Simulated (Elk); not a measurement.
## Core levels of KTbS$_{2}$

```
K Tb S
1.0
     2.02615    1.16980    7.29500
    -2.02615    1.16980    7.29500
     0.00000   -2.33960    7.29500
K Tb S
1 1 2
Direct
  0.00000 0.00000 0.00000
  0.50000 0.50000 0.50000
  0.23463 0.23463 0.23463
  0.76537 0.76537 0.76537
```

Atom numbers follow the list: K1, Tb2, S3, S4.

Conventional cell: a = 4.052 Å, b = 4.052 Å, c = 21.885 Å, α = 90.00°, β = 90.00°, γ = 120.00°. K (atom 1) has 6 S at 3.18 Å as nearest neighbours. Around Tb (atom 2) lie 6 S at 2.77 Å. Around S (atom 3) lie 3 Tb at 2.77 Å and 3 K at 3.18 Å.

The cell comes from COD entry 2020011, which wasn't checked; take it as a given geometry.

Semilocal functionals without a Hubbard term describe localised f shells poorly; where the shell is localised, the real material differs.

Runs of this kind can end on a higher state of the open shell or of the magnetic order, so this needn't be the ground state of the method.

Method: DFT, PBE, all-electron APW+lo, Dirac cores, scalar-relativistic bands in Elk 11.2.3 with local patches.

The runs use a Γ-centred 10×10×10 k mesh, Fermi–Dirac smearing of 0.0816 eV, R·Kmax = 8 on the mean sphere radius, lmax = 10, spin-polarised from start moments Tb2 up, ending with a cell moment of 6.00 μB; local orbitals for empty d or f shells were added to the species files; no run of a second program bears this one out, and levels, gaps and moments can depend on Elk's basis and start.

Levels are Kohn–Sham eigenvalues in eV below the Fermi level. Cores are solved by the Dirac equation on point nuclei, without Breit or QED terms; the bands are scalar-relativistic. These are initial-state values: measured binding energies are usually larger (except deep s levels of the heaviest atoms), while splittings and shifts carry over better.

K1 (sphere radius 2.32 bohr, 17.51 e inside): 1s 3516.2, 2s 347.77, 2p1/2 276.41, 2p3/2 273.52
S3 (sphere radius 2.12 bohr, 14.33 e inside): 1s 2398.4, 2s 204.56, 2p1/2 150.18, 2p3/2 148.92

(1) List the core levels of Tb2.

(2) What are the spin–orbit splittings of the core shells of K1?

Answers

(1) 1s 51805.9, 2s 8583.3, 2p1/2 8156.0, 2p3/2 7409.4, 3s 1904.38, 3p1/2 1718.72, 3p3/2 1564.60, 3d3/2 1245.07, 3d5/2 1211.46, 4s 377.28, 4p1/2 304.52, 4p3/2 270.10, 4d3/2 150.30, 4d5/2 144.06.

(2) 2p 2.9 eV.

Timing: the Elk run behind this (4 atoms in its input) needed 99 min of wall time on one thread of Arm Neoverse N1. Command: `OMP_NUM_THREADS=1 elk`. The host was shared with other jobs, which can slow a run.
